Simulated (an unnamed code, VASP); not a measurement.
This is a calculation of HfO2 for VASP 6.6.1.

The input INCAR:

```
SYSTEM = HfO2
PREC     = Accurate       ! precision mode
ENCUT    = 600            ! plane-wave cutoff, eV
EDIFF    = 1E-6           ! SCF threshold, eV
ISMEAR   = -1             ! smearing method
SIGMA    = 0.05           ! smearing width, eV
LREAL    = .FALSE.        ! projectors in reciprocal space
LASPH    = .TRUE.         ! aspherical terms in the spheres
NELM     = 80             ! most SCF steps
ALGO     = Normal         ! electronic algorithm
ISIF     = 3              ! what is computed and relaxed
LWAVE    = .FALSE.        ! write WAVECAR
LCHARG   = .FALSE.        ! write CHGCAR
GGA      = B5             ! functional
ALDAX    = 1.0          
AGGAX    = 1.0          
AGGAC    = 1.0          
ALDAC    = 0.0          
IVDW     = 13             ! dispersion correction
VDW_S6   = 1.0          
VDW_S8   = 2.34076671   
VDW_A1   = 0.44488865   
VDW_A2   = 4.0933009    
IBRION   = 2              ! ionic algorithm
NSW      = 40             ! ionic steps
EDIFFG   = -0.01          ! ionic threshold
```

The input KPOINTS:

```
Automatic mesh
0
G
  6 6 8
  0 0 0
```

Contents of POSCAR:

```
HfO2
1.0
    4.8135329900      0.0000000000      0.0000000000
    0.0000000000      4.8135329900      0.0000000000
    0.0000000000      0.0000000000      3.2054154100
Hf O
2 4
Direct
    0.5000000000      0.5000000000      0.5000000000
    0.0000000000      0.0000000000      0.0000000000
    0.8050448800      0.1949551200      0.5000000000
    0.6949551200      0.6949551200      0.0000000000
    0.3050448800      0.3050448800      0.0000000000
    0.1949551200      0.8050448800      0.5000000000
```

Potentials or basis: VASP PAW PBE potentials, release 64 (Hf_pv, O).

The run is started by

```bash
$ cat potpaw_PBE.64/Hf_pv/POTCAR potpaw_PBE.64/O/POTCAR > POTCAR
$ mpirun -np 1 vasp_std > vasp.out
```

Translate it to the unnamed code. Potentials there: unnamed-code PAW.

As run (the cutoff follows the program's own potentials):

File input.yaml:

```yaml
crystal:
  lattice:
    - [4.81353299, 0.0, 0.0]
    - [0.0, 4.81353299, 0.0]
    - [0.0, 0.0, 3.20541541]
  atoms:
    - { symbol: Hf, position: [0.5, 0.5, 0.5] }
    - { symbol: Hf, position: [0.0, 0.0, 0.0] }
    - { symbol: O, position: [0.80504488, 0.19495512, 0.5] }
    - { symbol: O, position: [0.69495512, 0.69495512, 0.0] }
    - { symbol: O, position: [0.30504488, 0.30504488, 0.0] }
    - { symbol: O, position: [0.19495512, 0.80504488, 0.5] }
hamiltonian:
  xc: blyp
  pseudopotentials: { kind: paw }
  dispersion: d4
kpoints:
  mp_grid: { grid: [6, 6, 8] }
scf:
  occupations: { method: fermi_dirac, width: 0.05 }
output:
  forces: true
  stress: true
  eigenvalues: true
relax:
  f_tol: 0.01
  max_steps: 40
  cell: { stress_tol: 0.05 }
```

Potentials or basis: unnamed-code PAW.

Run with:

```console
$ dft run input.yaml --threads 2 --pin off --max-ram 5632MiB --backend cpu --events-out ev --progress --plain --runs-dir out
```

Both were run:

|  | VASP | unnamed code | unnamed code less VASP |
| --- | --- | --- | --- |
| gap on the k mesh at the Fermi level, each at its own relaxed structure (eV) | 3.91 | 3.91 | -0.001 |
| relaxed volume (Å³/atom) | 12.71 | 12.84 | +0.129 |
| relaxed cell length with the largest relative difference (Å) | 4.858 | 4.875 | +0.0174 |
| energy change over the relaxation (meV/atom) | -6 | -12 | -5.7 |

The two sets of potentials don't hold the same shells in valence.

Caveats: spin-orbit coupling is left out, which moves the levels of the heavy elements; the PAW data sets were made with another functional, which shifts forces and pressure a little (VASP); the plane-wave basis is chosen anew once the cell has moved, so the energies of steps on either side of that aren't comparable (unnamed code); the pressure holds a Pulay correction of +0.9 GPa for the finite cutoff (unnamed code); the PAW data sets come from PBE, with cores solved anew for the run's functional, which leaves a small shift of forces and pressure (unnamed code). A k mesh can miss the band edges. BLYP gaps usually lie below the measured ones, often by a third to a half.

Time and hardware:

- unnamed code: 35 s of wall time on 2 threads of an Arm Neoverse V2, started by `dft run input.yaml --threads 2 --pin off --max-ram 5632MiB --backend cpu --events-out ev --progress --plain --runs-dir out`.

Each time is that of a single run on a host shared with other jobs, which can slow it. The unnamed code's time covers its whole relaxation, of 7 steps. The unnamed code was a development build.
